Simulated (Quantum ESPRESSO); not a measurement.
NbRh under changes of volume

One of the cells (15.383 Å³/atom); the others are scaled copies at fixed shape and fractional positions:

```
CELL_PARAMETERS angstrom
2.84200 0.00000 0.00000
0.00000 2.84200 0.00000
0.00000 0.00000 3.80900
ATOMIC_POSITIONS crystal
Rh 0.50000 0.50000 0.50000
Nb 0.00000 0.00000 0.00000
```

| Property | Result |
| --- | --- |
| Program | Quantum ESPRESSO 7.5 |
| Functional | PBEsol |
| Potentials or basis | GBRV 1.5 PBEsol |
| Cutoff | 612 eV |
| Density cutoff | 4898 eV |
| k mesh | 9 × 9 × 7 |
| Occupations | fermi-dirac, width 0.05 eV |
| Spin | no spin polarisation |

```csv
volume (Å³/atom),energy over the lowest point (meV/atom),pressure (GPa)
14.460,39.75,15.7
14.767,15.45,9.4
15.075,2.58,3.8
15.383,0.00,-1.3
15.690,?,?
15.998,21.51,-9.9
16.306,43.77,-13.5
```

Task: What does the run at 15.690 Å³/atom give?

Result: Energy over the lowest point 6.64 meV/atom; pressure -5.8 GPa.

Worked out: A Birch-Murnaghan fit of order 3 (a polynomial in V^(-2/3)) to the other rows has its minimum at 15.31 Å³/atom with B0 = V·E''(V) = 245 GPa and B' = 4.5 at fixed shape and positions, which overstates the stiffness. It gives 6.63 meV/atom at 15.690 Å³/atom, against the run's 6.64, and -dE/dV = -5.7 GPa, against -5.8.

Energies are extrapolated to zero smearing.

Cost: 7 timed runs behind this (PBEsol single point; inputs of 2 atoms) took 9.8 to 12 s of wall time each (median 10 s), on 2 MPI ranks of Arm Neoverse V2. Launch command: `OMP_NUM_THREADS=1 mpirun -n 2 pw.x -nk 2 -in pw.in > pw.out`. The hosts were shared with other jobs.
